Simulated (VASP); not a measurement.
A calculation with VASP 6.6.1 of CrN (ASE script, structure typed inline):

run.py

```python
from ase import Atoms
from ase.calculators.vasp import Vasp
from ase.dft.bandgap import bandgap

atoms = Atoms(
    ['Cr', 'N'],
    cell=[[0.0, 2.19985822, 2.19985822], [2.19985822, 0.0, 2.19985822], [2.19985822, 2.19985822, 0.0]],
    scaled_positions=[[0.75, 0.75, 0.75], [0.0, 0.0, 0.0]],
    pbc=True,
)
atoms.set_initial_magnetic_moments([3.0, 0.0])
calc = Vasp(
    directory='calc',
    xc='lda',
    pp='LDA',
    setups='materialsproject',
    prec='Accurate',
    encut=520,
    ediff=1e-06,
    ismear=0,
    sigma=0.1,
    lreal=False,
    lasph=True,
    nelm=120,
    algo='Fast',
    isif=2,
    lwave=False,
    lcharg=False,
    ispin=2,
    lorbit=11,
    lmaxmix=4,
    kpts=[10, 10, 10],
    gamma=True,
    nbands=20,
)
atoms.calc = calc

print('energy (eV):', atoms.get_potential_energy())
print('free energy (eV):', atoms.get_potential_energy(force_consistent=True))
print('forces (eV/A):')
print(atoms.get_forces())
print('stress (eV/A^3, Voigt):', atoms.get_stress())
print('Fermi level (eV):', calc.get_fermi_level())
print('moment (muB):', atoms.get_magnetic_moment())
print('site moments (muB):', atoms.get_magnetic_moments())
gap, top, bottom = bandgap(calc)
print('band gap (eV):', gap, 'from (spin, k, band)', top, 'to', bottom)
```

Potentials or basis: VASP PAW LDA potentials, release 64 (Cr_pv, N).

Command:

```console
$ python run.py
```

The cell comes from a database or a generator and needn't be the stable form of this composition.

Task: Write the same calculation in another form: native input, structure from a POSCAR.

Result: As run:

The input INCAR:

```
PREC = Accurate ; ENCUT = 520
EDIFF = 1E-6 ; ISMEAR = 0
SIGMA = 0.1 ; LREAL = F
LASPH = T ; NELM = 120
ALGO = Normal ; ISIF = 2
LWAVE = F ; LCHARG = F
ISPIN = 2 ; MAGMOM = 3 0
LORBIT = 11 ; LMAXMIX = 4
GGA = CA ; NBANDS = 20
```

The input KPOINTS:

```
regular mesh
0
Gamma
  10 10 10
```

POSCAR

```
CrN
1.0
    0.0000000000      2.1998582200      2.1998582200
    2.1998582200      0.0000000000      2.1998582200
    2.1998582200      2.1998582200      0.0000000000
Cr N
1 1
Direct
    0.7500000000      0.7500000000      0.7500000000
    0.0000000000      0.0000000000      0.0000000000
```

Potentials or basis: VASP PAW LDA potentials, release 64 (Cr_pv, N).

Launch:

```sh
$ cat potpaw_LDA.64/Cr_pv/POTCAR potpaw_LDA.64/N/POTCAR > POTCAR
$ mpirun -np 1 vasp_std > vasp.out
```

Both were run:

|  | ASE script, structure typed inline | native input, structure from a POSCAR |
| --- | --- | --- |
| Pressure | -18.3 GPa | -18.2 GPa |
| Band gap on the k mesh | none (metal or under the smearing width) | none (metal or under the smearing width) |
| Net moment | 1.56 μB per cell | 1.56 μB per cell |
| Site moments | Cr +1.60; N -0.09 μB | Cr +1.60; N -0.09 μB |
| Valence electrons inside the program's atomic spheres | Cr 11.03; N 3.69 | Cr 11.03; N 3.69 |

Keys that steer only the numerical path or the files written may differ.

Caveat: so large a pressure means that the cell lies far from this level's equilibrium, or that cutoff or potentials fall short; a cell with one magnetic atom can't hold antiferromagnetic order, which such compounds often take.

Of two timed runs behind this (LDA single point; inputs of 2 atoms), the shorter took 18 s of wall time and the longer 21 s, on one MPI rank of AMD EPYC 9R45 (Zen 5). The hosts were shared with other jobs.
